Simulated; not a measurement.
# AgI: what changed settings do

Aim: change settings of a sound input for AgI at random, sound and unsound, see how each run ends, and step back from each failure until it runs.

Program: an electronic-structure code. Level of theory: DFT PBE, scalar-relativistic, plane waves, PAW for the reference; the trials change it, as their inputs show. These are calculated values, not measurements.

8 further runs of the same task are left out: 1 that didn't finish, 7 set aside as unsound or not needed.

## Step 1: The starting structure

It takes space group Fm-3m (No. 225, cubic). The conventional cell has a = 6.169 Å, b = 6.169 Å, c = 6.169 Å, α = 90.00°, β = 90.00°, γ = 90.00°. Around Ag (site symmetry m-3m) lie 6 I at 3.08 Å. I (site symmetry m-3m) is surrounded by 6 Ag at 3.08 Å.

Structure file:

```
CELL_PARAMETERS angstrom
0.00000 3.08450 3.08450
3.08450 0.00000 3.08450
3.08450 3.08450 0.00000
ATOMIC_POSITIONS crystal
Ag 0.00000 0.00000 0.00000
I 0.50000 0.50000 0.50000
```

The structure comes from the Materials Project (structure only); it is used as listed.

## Step 2: The reference input

input.yaml reads:

```yaml
crystal:
  lattice:
    - [0.0, 3.0845, 3.0845]
    - [3.0845, 0.0, 3.0845]
    - [3.0845, 3.0845, 0.0]
  atoms:
    - { symbol: Ag, position: [0.0, 0.0, 0.0] }
    - { symbol: I, position: [0.5, 0.5, 0.5] }
basis:
  ecutwfc: 420
kpoints:
  mp_grid: { grid: [4, 4, 4] }
hamiltonian:
  xc: pbe
scf:
  occupations: { method: gaussian, width: 0.1 }
output:
  forces: true
  stress: true
  eigenvalues: true
```

It was run beforehand and gave: -7551.8905 eV/atom at zero smearing, pressure 0.17 GPa, largest force 0.000 eV/Å, gap on the mesh 0.72 eV, in 6 SCF cycles and 2.3 s.

These settings were drawn at random to show what each does; none of the numbers is a converged property of the crystal. Energies are extrapolated to zero smearing. Many trials also carry a cap on SCF cycles, which stays when other changes are undone.

## Step 3: Trial 1

input.yaml, as its differences from that of step 2:

```diff
@@ -15,3 +15,3 @@
 scf:
-  occupations: { method: gaussian, width: 0.1 }
+  occupations: { method: tetrahedron }
 output:
```

Command:

```console
> dft run input.yaml --threads 1 --pin off --max-ram 1331MiB --backend cpu --events-out ev --progress --plain --runs-dir out
```

Standard output (excerpt; [...] marks lines left out):

```text
Warning: output.forces, output.stress, relax.cell or npt_langevin: where a Kohn–Sham band that disperses or a degenerate level is filled in part under the method tetrahedron, the forces or the stress that this run publishes need not agree with its energy (scf.occupations.method in the [...]
Warning: RAYON_NUM_THREADS=1 ignored (pool sized by the plan → 1); use --threads N
band count auto-derived: 23 (N_el = 36.0; filled up to band 18; 22 by the electrons, moments and atoms)
[...]
Pseudopotentials: kind: paw
Pseudopotential: Ag, paw, valence charge 19, recommended cutoff 420 eV (normal), Ag.paw
Pseudopotential: I, paw, valence charge 17, recommended cutoff 420 eV (normal), I.paw
Functional definition: PBE
[...]
Crystal: 2 atoms, lattice volume = 58.693 Å³
Basis set: ecut = 420 eV, 1139 PW (Γ), exchange–correlation on 60×60×60 points (8 copies of the dense FFT grid, shifted against one another)
Bands: 23, of which v1, the nominal top of the filled ones, is band 18 counted from 1 (17 counted from 0)
Symmetry: 48 space group operations
Space group: Fm-3m (ITA 225), of the structure as read, at distance tolerance 3.9e-5 Å
k-points: 8 of 64
[...]
SCF iter   1: F=—  HF=-15103.781017 eV  |F-HF|=—  |Δ(HF+E_count)|=         —  Δρ=5.41e-4  dr2=5.18e-5  ethr=1.77e-3  ⟨swp⟩=6.1  Hψ=886  notcnv=0
[...]
SCF iter   5: F=-15103.781020 eV  HF=-15103.781020 eV  |F-HF|=4.77e-8  |Δ(HF+E_count)|=   7.55e-7  Δρ=8.41e-6  dr2=3.31e-8  ethr=2.78e-10  ⟨swp⟩=4.2  Hψ=879  notcnv=0
[...]
SCF converged after 5 iterations
Stability not checked: this state was not tested for a lower state beside it, because cold or Methfessel-Paxton smearing, or corrected tetrahedra, fill the levels in a way that the test cannot read (fill_not_monotonic; see scf.lower_state_search)
Free energy (F): -15103.781020 eV
[...]
E sigma→0 (E₀):  -15103.781020 eV
Fermi energy:    8.822914 eV
[...]
--- Forces (eV/Å), atoms counted from 1 ---
  atom   1  Ag    -0.00000000     0.00000000     0.00000000
  atom   2  I      0.00000000    -0.00000000     0.00000000
[...]
--- Stress (GPa, compression-positive) ---
        0.170849       0.000000       0.000000
        0.000000       0.170849       0.000000
       -0.000000       0.000000       0.170849
  P = ⅓ Tr σ = 0.1708 GPa (1.708 kbar)
--- Band table (eV; the first three rows and the last of 8) ---
  k-point 0: bands = ["-81.6547", "-45.1766", "-45.1766", "-45.1766", "-35.8077", "-35.8077", "-35.8069", "-35.8069", "-35.8069", "-3.9411", "5.7009", "5.7009", "5.7442", "5.7442", "5.7442", "7.5568", "7.5568", "7.5568", "9.8030", "17.0293", "17.0293", "17.0293", "18.1409"]
[...]
```

It took 1.8 s on 1 thread of an x86-64 CPU, shared host; peak memory 0.31 GiB.

The run converges in 5 SCF iterations on 8 irreducible k-points: the reference's energy to 0.01 meV per atom, pressure 0.17 GPa, gap between the k-points 0.72 eV. It warns that forces and stress under tetrahedra may miss the energy's slope.

## Step 4: Trial 2

input.yaml, as its differences from that of step 2:

```diff
@@ -13,5 +13,7 @@
 hamiltonian:
-  xc: pbe
+  xc: blyp
 scf:
   occupations: { method: gaussian, width: 0.1 }
+  algorithm: density_mixing
+  max_iter: 51
 output:
```

Command:

```console
> dft run input.yaml --threads 1 --pin off --max-ram 1331MiB --backend cpu --events-out ev --progress --plain --runs-dir out
```

Standard output (excerpt; [...] marks lines left out):

```text
[...]
SCF converged after 6 iterations
Free energy (F): -15136.824978 eV
[...]
E sigma→0 (E₀):  -15136.824978 eV
Entropy (-TS):   -0.000000 eV (-0.000 meV/atom)
Fermi energy:    9.532618 eV
[...]
--- Forces (eV/Å), atoms counted from 1 ---
  atom   1  Ag    -0.00000000     0.00000000     0.00000000
  atom   2  I      0.00000000    -0.00000000     0.00000000
[...]
--- Stress (GPa, compression-positive) ---
        3.457505       0.000000       0.000000
        0.000000       3.457505       0.000000
       -0.000000       0.000000       3.457505
  P = ⅓ Tr σ = 3.4575 GPa (34.575 kbar)
--- Band table (eV; the first three rows and the last of 8) ---
  k-point 0: bands = ["-81.3279", "-44.8347", "-44.8347", "-44.8347", "-35.2946", "-35.2946", "-35.2929", "-35.2929", "-35.2929", "-3.5847", "6.0247", "6.0247", "6.0677", "6.0677", "6.0677", "7.9431", "7.9431", "7.9431", "10.1778", "17.6067", "17.6067", "17.6067"]
[...]
```

Wall time 2.5 s (1 thread of an x86-64 CPU, shared host); peak memory 0.32 GiB.

The run converges in 6 SCF iterations on 8 irreducible k-points: pressure 3.46 GPa, gap between the k-points 0.68 eV.

## Step 5: Trial 3

input.yaml, as its differences from that of step 2:

```diff
@@ -13,5 +13,7 @@
 hamiltonian:
-  xc: pbe
+  xc: lda
 scf:
   occupations: { method: gaussian, width: 0.1 }
+  n_extra_bands: 0
+  max_iter: 77
 output:
@@ -20 +22,4 @@
   eigenvalues: true
+magnetization:
+  spin_polarized: true
+  initial_magnetization: 1.0
```

Command:

```console
> dft run input.yaml --threads 1 --pin off --max-ram 1331MiB --backend cpu --events-out ev --progress --plain --runs-dir out
```

Standard output:

```text
Error: inconsistent input (scf.n_extra_bands): n_bands = 18 cannot host the net starting moment |Σ_I m_I| = 1.0000 μB: with N_el = 36 the majority spin channel must hold (N_el + |M|)/2 = 18.5000 electrons at no more than one per band — at least 19 bands (18 bands cap the reachable moment at 2·n_bands − N_el = 0.0000 μB); raise scf.n_extra_bands until at least 19 bands are solved (omitted, it auto-derives to 23)
```

It took 0.38 s on 1 thread, shared host; peak memory 0.09 GiB.

The program refuses the input.

## Step 6: Trial 3, with the band count set back

input.yaml, as its differences from that of step 5:

```diff
@@ -16,3 +16,2 @@
   occupations: { method: gaussian, width: 0.1 }
-  n_extra_bands: 0
   max_iter: 77
```

Command:

```console
> dft run input.yaml --threads 1 --pin off --max-ram 1331MiB --backend cpu --events-out ev --progress --plain --runs-dir out
```

Standard output (excerpt; [...] marks lines left out):

```text
Warning: RAYON_NUM_THREADS=1 ignored (pool sized by the plan → 1); use --threads N
[...]
Pseudopotentials: kind: paw
Pseudopotential: Ag, paw, valence charge 19, recommended cutoff 420 eV (normal), Ag.paw
Pseudopotential: I, paw, valence charge 17, recommended cutoff 420 eV (normal), I.paw
Functional definition: SPW92
[...]
Crystal: 2 atoms, lattice volume = 58.693 Å³
Basis set: ecut = 420 eV, 1139 PW (Γ)
Bands: 23, of which v1, the nominal top of the filled ones, is band 18 counted from 1 (17 counted from 0)
Symmetry: 48 space group operations
Space group: Fm-3m (ITA 225), of the structure as read, at distance tolerance 3.9e-5 Å
Magnetic group: BNS 225.116 (UNI 1618), of the structure as read, at distance tolerance 3.9e-5 Å
k-points: 8 of 64
[...]
Starting moments: Σ|m| = 1 μB on 2 of 2 sites
[...]
SCF iter   1: F=—  HF=-14813.033195 eV  |F-HF|=—  |Δ(HF+E_count)|=         —  Δρ=3.09e-2 (↑3.09e-2 ↓1.87e-2)  dr2=8.75e-1  dr2_m=1.89e-1  M=1.000 μB ∫|m|=1.000 μB  β_m=1.00  ethr=2.40e-3  ⟨swp⟩=1.0  Hψ=2151  notcnv=0
[...]
WARN: the starting moments were not kept: the SCF closed with an absolute magnetisation of 1.7e-6 μB, where they sum to 1 μB in size (2 sites). That is at most 0.1 of that sum. Measured as dr2_m measures the in/out step, that magnetisation stands 4.4e-13 eV from none, at or under the [...]
SCF converged after 12 iterations
Magnetization: -0.0000 μB (18.0000 up, 18.0000 down)
Absolute magnetization: 0.0000 μB (∫|ρ↑−ρ↓|, with the PAW one-centre terms)
Spin contamination: 0.0000 ħ² per cell (⟨S²⟩ above its minimum at these occupations)
Per-site moments (μB) at R_I (Å): [(1.780930767783241e-8, 1.2723562499999999), (4.019223475166518e-7, 1.2723562499999999)]
Free energy (F): -14814.053823 eV
[...]
E sigma→0 (E₀):  -14814.053814 eV
Entropy (-TS):   -0.000017 eV (-0.008 meV/atom)
Fermi energy:    8.767172 eV
[...]
--- Forces (eV/Å), atoms counted from 1 ---
  atom   1  Ag    -0.00000000    -0.00000000     0.00000000
  atom   2  I      0.00000000    -0.00000000    -0.00000000
[...]
--- Stress (GPa, compression-positive) ---
       -4.847135      -0.000000      -0.000000
        0.000000      -4.847135      -0.000000
        0.000000       0.000000      -4.847135
  P = ⅓ Tr σ = -4.8471 GPa (-48.471 kbar)
--- Band table (eV; the first three rows and the last of 16) ---
[... band rows left out ...]
[...]
```

Run time: 4.2 s. Hardware: 1 thread of an x86-64 CPU, shared host; peak memory 0.31 GiB.

The run converges in 12 SCF iterations on 8 irreducible k-points: pressure -4.85 GPa, gap between the k-points 0.50 eV, cell moment 0.00 μB. It warns that the starting moments were lost.

## Step 7: Trial 4

input.yaml, as its differences from that of step 2:

```diff
@@ -11,3 +11,3 @@
 kpoints:
-  mp_grid: { grid: [4, 4, 4] }
+  mp_grid: { grid: [2, 2, 2] }
 hamiltonian:
@@ -16,2 +16,3 @@
   occupations: { method: gaussian, width: 0.1 }
+  n_extra_bands: 2
 output:
```

Command:

```console
> dft run input.yaml --threads 1 --pin off --max-ram 1331MiB --backend cpu --events-out ev --progress --plain --runs-dir out
```

Standard output (excerpt; [...] marks lines left out):

```text
Warning: RAYON_NUM_THREADS=1 ignored (pool sized by the plan → 1); use --threads N
scf.n_extra_bands = 2 over 18 filled bands (N_el = 36.0): the run solves 20 bands
[...]
Pseudopotentials: kind: paw
Pseudopotential: Ag, paw, valence charge 19, recommended cutoff 420 eV (normal), Ag.paw
Pseudopotential: I, paw, valence charge 17, recommended cutoff 420 eV (normal), I.paw
Functional definition: PBE
[...]
Crystal: 2 atoms, lattice volume = 58.693 Å³
Basis set: ecut = 420 eV, 1139 PW (Γ), exchange–correlation on 60×60×60 points (8 copies of the dense FFT grid, shifted against one another)
Bands: 20, of which v1, the nominal top of the filled ones, is band 18 counted from 1 (17 counted from 0)
Symmetry: 48 space group operations
Space group: Fm-3m (ITA 225), of the structure as read, at distance tolerance 3.9e-5 Å
k-points: 3 of 8
[...]
SCF iter   1: F=—  HF=-15102.690299 eV  |F-HF|=—  |Δ(HF+E_count)|=         —  Δρ=1.05e-2  dr2=1.33e-1  ethr=1.77e-3  ⟨swp⟩=5.3  Hψ=274  notcnv=0
[...]
SCF iter   7: F=-15102.646414 eV  HF=-15102.646414 eV  |F-HF|=1.55e-9  |Δ(HF+E_count)|=   1.32e-7  Δρ=2.52e-6  dr2=3.73e-9  ethr=1.63e-10  ⟨swp⟩=3.0  Hψ=227  notcnv=0
[...]
SCF converged after 7 iterations
Free energy (F): -15102.646414 eV
[...]
E sigma→0 (E₀):  -15102.646365 eV
Entropy (-TS):   -0.000098 eV (-0.049 meV/atom)
Fermi energy:    9.284235 eV
[...]
--- Forces (eV/Å), atoms counted from 1 ---
  atom   1  Ag    -0.00000000    -0.00000000    -0.00000000
  atom   2  I     -0.00000000    -0.00000000     0.00000000
[...]
--- Stress (GPa, compression-positive) ---
        6.276223       0.000000      -0.000000
        0.000000       6.276223       0.000000
        0.000000       0.000000       6.276223
  P = ⅓ Tr σ = 6.2762 GPa (62.762 kbar)
--- Band table (eV) ---
  k-point 0: bands = ["-81.7147", "-45.2507", "-45.2507", "-45.2507", "-35.1663", "-35.1663", "-35.1634", "-35.1634", "-35.1634", "-3.5887", "5.6132", "5.6132", "5.6399", "5.6399", "5.6399", "7.8497", "7.8497", "7.8497", "9.8898", "17.1275"]
[...]
```

Wall time 1.6 s (1 thread of an x86-64 CPU, shared host); peak memory 0.31 GiB.

The run converges in 7 SCF iterations on 3 irreducible k-points: energy 567 meV per atom above the reference, pressure 6.28 GPa, gap between the k-points 0.51 eV.

(Part 1 of 2 ends here.)
